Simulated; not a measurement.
Density of states of BiTeBr (P3m1, a = 4.319 Å, b = 4.319 Å, c = 6.838 Å, α = 90.00°, β = 90.00°, γ = 120.00°), in states per eV and primitive cell, averaged over bins of 0.4 eV. Method: DFT r2SCAN, scalar-relativistic, plane waves, PAW.

Settings: cutoff 500 eV, Γ-centred mesh 6×6×4 on the computed 3-atom cell, Gaussian smearing of 0.02 eV; no spin polarisation.

The cell is relaxed at this level. The states (both spins) are summed by tetrahedra on a 9×9×6 mesh at the self-consistent density. Energies are bin centres; the table starts no lower than −8 eV and ends at 6 eV, or lower where the solved bands end.

The gap is 1.53 eV at this level, with the zero inside it.

```csv
E − E_F (eV),total,Br 4p,Te 5p,Bi 6p,Bi 6s
-4.85,1.18,0.42,0.30,0.42,0.00
-4.45,2.33,0.87,0.57,0.81,0.00
-4.05,2.75,1.28,0.56,0.82,0.01
-3.65,3.94,2.19,0.66,0.97,0.01
-3.25,3.11,1.96,0.42,0.64,0.01
-2.85,2.04,1.44,0.29,0.26,0.01
-2.45,2.75,1.23,1.27,0.17,0.04
-2.05,4.49,1.82,2.20,0.34,0.04
-1.65,3.73,1.21,1.96,0.38,0.11
-1.25,2.90,0.81,1.52,0.29,0.21
-0.85,0.79,0.16,0.46,0.08,0.06
-0.45,0.00,0.00,0.00,0.00,0.00
-0.05,0.00,0.00,0.00,0.00,0.00
0.35,0.00,0.00,0.00,0.00,0.00
0.75,0.00,0.00,0.00,0.00,0.00
1.15,0.20,0.01,0.03,0.13,0.00
1.55,1.17,0.08,0.25,0.72,0.00
1.95,3.41,0.27,0.84,2.00,0.01
2.35,2.60,0.21,0.73,1.50,0.00
2.75,4.29,0.37,1.27,2.33,0.01
3.15,2.66,0.28,0.79,1.38,0.01
3.55,0.67,0.08,0.20,0.34,0.00
3.95,0.00,0.00,0.00,0.00,0.00
4.35,0.00,0.00,0.00,0.00,0.00
4.75,0.33,0.00,0.01,0.01,0.00
5.15,1.24,0.00,0.03,0.02,0.00
5.55,2.29,0.01,0.03,0.02,0.00
```

The columns after the total are the main Löwdin projections on the occupied valence shells of the potentials; 2 others are left out. The rest of the total lies in those, in shells that are empty in the free atom, which aren't projected, and between the atoms.

Spin-orbit coupling is left out, which matters for the bands of heavy elements. The cell holds layers, and where no dispersion correction was added their binding is poorly described.

Whether BiTeBr exists in this form wasn't checked.

Cost: 1 run of about 2.6 core-minutes, on Intel Xeon Processor @ 2.50GHz (Skylake/Cascade Lake) (shared hosts).